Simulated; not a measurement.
Before relaxation, H put at a bridge N-N site (HfN, Fm-3m (No. 225), (1 1 1) face):

```xyz
8
Lattice="3.1831 0.0000 0.0000 -1.5915 2.7566 0.0000 0.0000 0.0000 26.7969" Properties=species:S:1:pos:R:3 pbc="T T T"
N     0.0000    1.8378    8.5000
Hf    1.5915    0.9189    9.7995
N     0.0000    0.0000   11.0990
Hf    0.0000    1.8378   12.4134
N     1.5915    0.9189   13.6025
Hf    0.0000    0.0000   15.2365
N     0.0000    1.8378   16.0258
H     1.5915    1.8378   17.0858
```

Theory: DFT PBEsol, scalar-relativistic, plane waves, PAW. Cutoff 420 eV; k points 9×9×1 on the computed 8-atom cell (Γ-centred); Gaussian smearing, width 0.10 eV; no spin polarisation. The cell repeats along c with a dipole correction in the vacuum.

Atoms 1, 2, 3 (counted from 1) are held. The cell is fixed. Force threshold 0.03 eV/Å.

Question: Where does it end?

Answer: The energy falls by 0.645 eV in 9 steps, to:

```yaml
crystal:
  lattice:
    - [3.18308, 0.00000, 0.00000]
    - [-1.59154, 2.75663, 0.00000]
    - [0.00000, 0.00000, 26.79692]
  atoms:
    - { symbol: N, position: [0.33333, 0.66667, 0.31720] }
    - { symbol: Hf, position: [0.66667, 0.33333, 0.36569] }
    - { symbol: N, position: [0.00000, 0.00000, 0.41419] }
    - { symbol: Hf, position: [0.33451, 0.66902, 0.46351] }
    - { symbol: N, position: [0.66781, 0.33562, 0.51242] }
    - { symbol: Hf, position: [0.00945, 0.01890, 0.56206] }
    - { symbol: N, position: [0.32934, 0.65868, 0.60564] }
    - { symbol: H, position: [0.80942, 0.61883, 0.62387] }
```

The end is the local minimum or symmetric point that this start leads to. The slab is only 7.8 Å thick, so the energy isn't converged with thickness.

Spin–orbit coupling is left out, which can shift energies with elements as heavy as these. Spin polarisation was left out, and a magnetic state may lie lower.

Cost: 1 run of about 7.2 core-minutes, on Arm Neoverse V2 (shared hosts).